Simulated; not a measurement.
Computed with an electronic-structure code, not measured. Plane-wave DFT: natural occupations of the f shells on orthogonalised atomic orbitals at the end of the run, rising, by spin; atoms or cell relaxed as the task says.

```
cell
1.0
     2.7109   -4.6954   -3.1505
    -5.4218    0.0000   -3.1505
     2.7109    4.6954   -3.1505
Gd B Rh
3 6 9
Direct
  0.0000 0.0000 0.0000
  0.6667 0.6667 0.6667
  0.3333 0.3333 0.3333
  0.3333 0.6667 0.0000
  0.0000 0.3333 0.6667
  0.6667 0.0000 0.3333
  0.6667 0.3333 0.0000
  0.3333 0.0000 0.6667
  0.0000 0.6667 0.3333
  0.0000 0.5000 0.0000
  0.6667 0.1667 0.6667
  0.3333 0.8333 0.3333
  0.3333 0.3333 0.8333
  0.0000 0.0000 0.5000
  0.6667 0.6667 0.1667
  0.1667 0.6667 0.6667
  0.8333 0.3333 0.3333
  0.5000 0.0000 0.0000
```

Starting moments (μB): Gd number 1 7.67, Gd number 2 7.67, Gd number 3 7.67; others 0.

| quantity | value |
| --- | --- |
| cell charge | 0 e |
| spin | collinear |
| scf start | atoms |
| lower state search | off |
| functional | PBE |
| wave cutoff | 420 eV |
| k mesh | 4, 4, 4 |
| k shift | 0.5, 0.5, 0.5 mesh steps |
| gaussian smearing | 0.05 eV |
| task | single point |

Results:

| shell atom | shell element | shell spin | shell occupation 1 (e) | shell occupation 2 (e) | shell occupation 3 (e) | shell occupation 4 (e) | shell occupation 5 (e) | shell occupation 6 (e) | shell occupation 7 (e) |
| --- | --- | --- | --- | --- | --- | --- | --- | --- | --- |
| 1 | Gd | up | 1 | 1 | 1 | 1 | 1 | 1 | 1 |
| 1 | Gd | down | 0.01 | 0.02 | 0.02 | 0.02 | 0.03 | 0.03 | 0.03 |
| 2 | Gd | up | 1 | 1 | 1 | 1 | 1 | 1 | 1 |
| 2 | Gd | down | 0.01 | 0.02 | 0.02 | 0.02 | 0.03 | 0.03 | 0.03 |
| 3 | Gd | up | 1 | 1 | 1 | 1 | 1 | 1 | 1 |
| 3 | Gd | down | 0.01 | 0.02 | 0.02 | 0.02 | 0.03 | 0.03 | 0.03 |

Caveats: Gd without a U keeps its half-filled shell, but its 4f levels lie too near the Fermi level; occupations loosely converged; open f or d shells may hold a state above the lowest.

Wall-clock times: PBE single point (18 atoms), 26 s; PBE cell relaxation (6 atoms), 47 s. They ran on 8 threads of Arm Neoverse N1. Launch command: `dft run input.yaml --threads 8 --pin off --max-ram 14336MiB --backend cpu --events-out ev --progress --plain --runs-dir out`. This isn't a like-for-like benchmark. The hosts were shared with other jobs. The program was a development build.
